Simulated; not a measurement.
**Cs2TiSi6O15, one structure, two calculations**

Cell: a Materials Project structure (computed, not necessarily an observed phase), atoms as given.

Space group C2/c (No. 15); a = 13.4207, b = 7.4362, c = 15.2316 Å, β = 108.45°.

```csv
site,Wyckoff,site symmetry,x,y,z
Cs,8f,1,0.3826,0.7594,0.5907
Ti,4d,-1,0.2500,0.7500,0.0000
Si7,8f,1,0.3209,0.9242,0.8308
Si8,8f,1,0.1522,0.0363,0.6402
Si12,8f,1,0.4975,0.2286,0.8546
O19,8f,1,0.4120,0.0745,0.8559
O20,8f,1,0.2441,0.9505,0.7258
O21,8f,1,0.4537,0.4167,0.8830
O22,8f,1,0.6085,0.8223,0.4254
O26,4e,2,0.5000,0.2496,0.7500
O27,8f,1,0.7417,0.0805,0.0964
O30,8f,1,0.8076,0.0514,0.9472
O32,8f,1,0.3803,0.2678,0.3286
```

One atom of each set is listed; the run and its k-mesh use a cell of 48 atoms with edges of 7.67, 7.67, 15.23 Å.

First run. The numbers come from a DFT calculation (PBE, plane waves and PAW, scalar-relativistic, 420 eV cutoff, Γ-centred 3×3×2 k-points, Fermi–Dirac smearing 0.02 eV).

```csv
site,V_zz (10²¹ V/m²),η
Cs,-9.49,0.89
Ti,0.80,0.52
Si7,-2.44,0.24
Si8,-2.31,0.31
Si12,-2.87,0.35
O19,9.56,0.06
O20,9.21,0.12
O21,8.58,0.19
O22,6.03,0.14
O26,9.72,0.10
O27,5.26,0.52
O30,5.02,0.61
O32,7.18,0.55
```

Second run. The same atoms and settings, except that the cutoff is 300 eV.

(1) Given the first result, estimate the second.

Results:

(1) 

```tsv
site	V_zz	η	change of V_zz
Cs	-9.52	0.89	-0.03
Ti	0.80	0.46	0.00
Si7	-2.47	0.23	-0.03
Si8	-2.33	0.31	-0.02
Si12	-2.91	0.35	-0.04
O19	9.13	0.06	-0.43
O20	8.80	0.12	-0.41
O21	8.18	0.19	-0.40
O22	5.81	0.13	-0.22
O26	9.29	0.10	-0.43
O27	5.06	0.52	-0.20
O30	4.82	0.61	-0.20
O32	6.82	0.55	-0.36
```

The largest change of V_zz is on O26, from 9.72 to 9.29. In per cent, |V_zz| changes by 0 on Cs, 0 on Ti, +1 on Si, -5 to -4 on O (all sites that start above 0.5).

At this cell the principal stresses reach 5 GPa in size with PBE, which can matter for small gradients. The largest force is 0.5 eV/Å, so the atoms aren't at the calculated equilibrium and relaxing them would move these values. Without spin–orbit coupling (the program notes it for Cs) the gradients can shift by some per cent, and by up to a factor of two, as the program warns.

Of two timed runs behind this (inputs of 48 atoms), the shorter needed 65 s of wall time and the longer 2 min, on one thread of Intel Xeon Platinum 8488C (Sapphire Rapids). Launch command: `dft run input.yaml --threads 1 --pin off --max-ram 3072MiB --backend cpu --events-out ev --progress --plain --runs-dir out`. The hosts were shared with other jobs. The program was a development build.
